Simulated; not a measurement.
A plane-wave DFT run (scalar-relativistic PAW potentials unless the input names others): input and command.

```yaml
crystal:
  lattice:
    - [0.0, -3.4817416015, 0.0]
    - [0.0, 0.0, -3.4817416015]
    - [12.4452248044, 0.0, 0.0]
  atoms:
    - { symbol: "Y", position: [0.0, 1.0, 0.7693404874] }
    - { symbol: "Y", position: [0.0, 1.0, 0.2098099596] }
    - { symbol: "Y", position: [0.0, 1.0, 0.4895752235] }
    - { symbol: Cu, position: [0.5, 0.5, 0.0699273277] }
    - { symbol: Cu, position: [0.5, 0.5, 0.3496925916] }
    - { symbol: Cu, position: [0.5, 0.5, 0.6294578555] }
basis:
  ecutwfc: 420
kpoints:
  mp_grid: { grid: [17, 17, 6] }
hamiltonian:
  xc: b3-lyp
scf:
  occupations: { method: gaussian, width: 0.15 }
  max_iter: 50
output:
  forces: true
  eigenvalues: true
  stress: true
```

```bash
dft run input.yaml --threads 2 --pin off --max-ram 5120MiB --backend cpu --events-out ev --progress --plain --runs-dir out
```

Problem. What will the program do with this input?

Solution. The program refuses it, because of an unknown functional (hamiltonian.xc: "pbe" → "b3-lyp"; the functional meant is spelt b3lyp). With the sound run's settings it is accepted.

Abridged log:
```
Error: YAML parse error: error: line 18 column 7: hamiltonian.xc: unknown variant `b3-lyp`, expected one of `lda`, `lda-pw`, `pw92`, `pbe`, `pbesol`, `rpbe`, `revpbe`, `blyp`, `pbe0`, `revpbe0`, `b3lyp`, `b3lyp5`, `hse06`, `wpbeh`, `hiss`, `lc_wpbe`, `cam_b3lyp`, `hf`, `r2scan`, `r2scanh`, `r2scan0`, `r2scan50`
  --> <input>:18:7
   |
16 |   mp_grid: { grid: [17, 17, 6] }
17 | hamiltonian:
18 |   xc: b3-lyp
   |       ^ hamiltonian.xc: unknown variant `b3-lyp`, expected one of `lda`, `lda-pw`, `pw92`, `pbe`, `pbesol`, `rpbe`, `revpbe`, `blyp`, `pbe0`, `revpbe0`, `b3lyp`, `b3lyp5`, `hse06`, `wpbeh`, `hiss`, `lc_wpbe`, `cam_b3lyp`, `hf`, `r2scan`, `r2scanh`, `r2scan0`, `r2scan50`
19 | scf:
20 |   occupations: { method: gaussian, width: 0.15 }
   |
```